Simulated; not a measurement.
# Varying the input for CaH$_{2}$O$_{2}$

The reference input for the program (plane-wave DFT with PAW):

```yaml
crystal:
  lattice:
    - [3.5890020896, 0.0, 0.0]
    - [-1.7945010448, 3.1081669839, 0.0]
    - [0.0, 0.0, 4.911]
  atoms:
    - { symbol: Ca, position: [0.0, 0.0, 0.0] }
    - { symbol: H, position: [0.3333333333, 0.6666666667, 0.5744] }
    - { symbol: H, position: [0.6666666667, 0.3333333333, 0.4256] }
    - { symbol: O, position: [0.3333333333, 0.6666666667, 0.7663] }
    - { symbol: O, position: [0.6666666667, 0.3333333333, 0.2337] }
basis:
  ecutwfc: 420
kpoints:
  mp_grid: { grid: [6, 6, 4] }
hamiltonian:
  xc: pbe
scf:
  occupations: { method: gaussian, width: 0.1 }
output:
  forces: true
  stress: true
  eigenvalues: true
```

Command:

```bash
dft run input.yaml --threads 1 --pin off --max-ram 1331MiB --backend cpu --events-out ev --progress --plain --runs-dir out
```

The run converges in 7 SCF iterations on 24 irreducible k-points: pressure 4.04 GPa, largest force 1.475 eV/Å, gap on the sampled k-points 4.30 eV.

The inputs are trials, many of them unsound on purpose. Their numbers show the effect of the settings and aren't properties of the material. Each trial's input is given as a difference from the reference's; energies are extrapolated to zero smearing where there is one, and pressure is positive in compression.

Trial 1:

```diff
 crystal:
   atoms:
-    - { symbol: O, position: [0.6666666667, 0.3333333333, 0.2337] }
+    - { symbol: O, position: [0.6666666667, 0.3333333333, 0.2337], spin: 2.0 }
 hamiltonian:
-  xc: pbe
+  xc: pbesol
 scf:
+  lower_state_search: "off"
 output:
+  populations: true
+magnetization:
+  spin_polarized: true
```

The run converges in 16 SCF iterations on 24 irreducible k-points: pressure 1.51 GPa, largest force 1.753 eV/Å, gap on the sampled k-points 4.13 eV, cell moment 0.00 μB. It warns that the starting moments were lost.

Trial 2:

```diff
 scf:
+  mixing: { mixing_beta: 0.3 }
+  max_iter: 72
```

The program refuses the input:

```text
Error: YAML parse error: error: line 20 column 13: unknown field `mixing_beta`, expected one of algorithm, preconditioner, beta, beta_mag, beta_mag_transverse, tau, ndim, q_tf, eps_inf, rho_ref, vacuum_switching, restart, globalisation, spin_hold, negative_modes
```